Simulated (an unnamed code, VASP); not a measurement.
**One calculation of BH8N, two programs**

INCAR

```
SYSTEM = BH8N
  PREC = Accurate
  ENCUT = 520
  EDIFF = 1E-8
  ISMEAR = -1
  SIGMA = 0.05
  LREAL = Auto
  LASPH = .True.
  NELM = 80
  ALGO = Fast
  ISIF = 2
  LWAVE = .False.
  LCHARG = .False.
  GGA = PE
  LEFG = .True.
  NBANDS = 32
```

File KPOINTS:

```
regular mesh
0
Gamma
  4 7 7
  0 0 0
```

Contents of POSCAR:

```
BH8N
1.0
    8.6404920000      0.0000000000      0.0000000000
    0.0000000000      4.1425690000      0.0000000000
    0.0000000000      0.0000000000      4.0898960000
B H N
2 16 2
Direct
    0.7500000000      0.4546290000      0.5242430000
    0.2500000000      0.5453710000      0.5242430000
    0.4341660000      0.8498550000      0.8998270000
    0.5658340000      0.1501450000      0.8998270000
    0.0658340000      0.8498550000      0.8998270000
    0.9341660000      0.1501450000      0.8998270000
    0.4268480000      0.1373090000      0.1913320000
    0.5731520000      0.8626910000      0.1913320000
    0.0731520000      0.1373090000      0.1913320000
    0.9268480000      0.8626910000      0.1913320000
    0.8652690000      0.5728690000      0.6497270000
    0.1347310000      0.4271310000      0.6497270000
    0.6347310000      0.5728690000      0.6497270000
    0.3652690000      0.4271310000      0.6497270000
    0.7500000000      0.1607060000      0.5710290000
    0.2500000000      0.8392940000      0.5710290000
    0.7500000000      0.5048890000      0.2284260000
    0.2500000000      0.4951110000      0.2284260000
    0.5000000000      0.0000000000      0.0465300000
    0.0000000000      0.0000000000      0.0465300000
```

Input for the unnamed code:

```yaml
crystal:
  lattice:
    - [8.640492, 0.0, 0.0]
    - [0.0, 4.142569, 0.0]
    - [0.0, 0.0, 4.089896]
  atoms:
    - { symbol: B, position: [0.75, 0.454629, 0.524243] }
    - { symbol: B, position: [0.25, 0.545371, 0.524243] }
    - { symbol: H, position: [0.434166, 0.849855, 0.899827] }
    - { symbol: H, position: [0.565834, 0.150145, 0.899827] }
    - { symbol: H, position: [0.065834, 0.849855, 0.899827] }
    - { symbol: H, position: [0.934166, 0.150145, 0.899827] }
    - { symbol: H, position: [0.426848, 0.137309, 0.191332] }
    - { symbol: H, position: [0.573152, 0.862691, 0.191332] }
    - { symbol: H, position: [0.073152, 0.137309, 0.191332] }
    - { symbol: H, position: [0.926848, 0.862691, 0.191332] }
    - { symbol: H, position: [0.865269, 0.572869, 0.649727] }
    - { symbol: H, position: [0.134731, 0.427131, 0.649727] }
    - { symbol: H, position: [0.634731, 0.572869, 0.649727] }
    - { symbol: H, position: [0.365269, 0.427131, 0.649727] }
    - { symbol: H, position: [0.75, 0.160706, 0.571029] }
    - { symbol: H, position: [0.25, 0.839294, 0.571029] }
    - { symbol: H, position: [0.75, 0.504889, 0.228426] }
    - { symbol: H, position: [0.25, 0.495111, 0.228426] }
    - { symbol: "N", position: [0.5, 0.0, 0.04653] }
    - { symbol: "N", position: [0.0, 0.0, 0.04653] }
kpoints:
  mp_grid: { grid: [4, 7, 7] }
scf:
  occupations: { method: fermi_dirac, width: 0.05 }
hamiltonian:
  xc: pbe
  pseudopotentials: { kind: paw }
output:
  forces: true
  stress: true
  populations: true
  efg:
    quadrupole_moments_barn: { B: 0.04059, H: 0.00285783, "N": 0.02044 }
    contact_densities: true
```

The cell comes from a database or a generator and needn't be the stable form of this composition.

Alike in both runs: task electric field gradients; functional PBE; k mesh 4 × 7 × 7; occupations fermi-dirac, width 0.05 eV; no spin polarisation.

```csv
,VASP,unnamed code
version,VASP 6.6.1,unnamed code
potentials or method,"VASP PAW PBE potentials, release 64 (B, H, N)","plane-wave PAW, scalar-relativistic"
plane-wave cutoff (eV),520,420
valence electrons in the cell,32,32
```

```csv
,VASP,unnamed code,unnamed code less VASP
gap on the k mesh at the Fermi level (eV),5.62,5.61,-0.011
pressure (GPa),-0.2,0.1,+0.27
largest component of the traceless stress (GPa),0.38,0.38,+0.003
rms of the force components (eV/Å),0.057,0.058,+0.0012
Vzz of the field gradient on the site that differs most (V/Å²),-2.4,-2.3,+0.09
```

Atom by atom the forces differ by 0.006 eV/Å (rms over components). With one functional, cell and mesh, what is left measures potentials, basis and numerics.

Caveats: an odd mesh through Γ misses points on the zone boundary, where band edges often lie. Expect the measured gap to be larger: semilocal functionals such as PBE lack the derivative discontinuity.

Time and hardware:

|  | unnamed code | VASP |
| --- | --- | --- |
| wall time | 24 s | not given |
| run on | 1 thread | 1 core |
| processor | Intel Xeon Platinum 8375C (Ice Lake) | Intel Xeon Platinum 8259CL (Skylake/Cascade Lake) |
| launch command | `dft run input.yaml --threads 1 --pin off --max-ram 2560MiB --backend cpu --events-out ev --progress --plain --runs-dir out` | `mpirun -np 1 vasp_std > vasp.out` |

Each time is that of a single run on a shared host, so it is rough. A time includes anything else that the run computed. The unnamed code was a development build. These times show the scale of the cost.
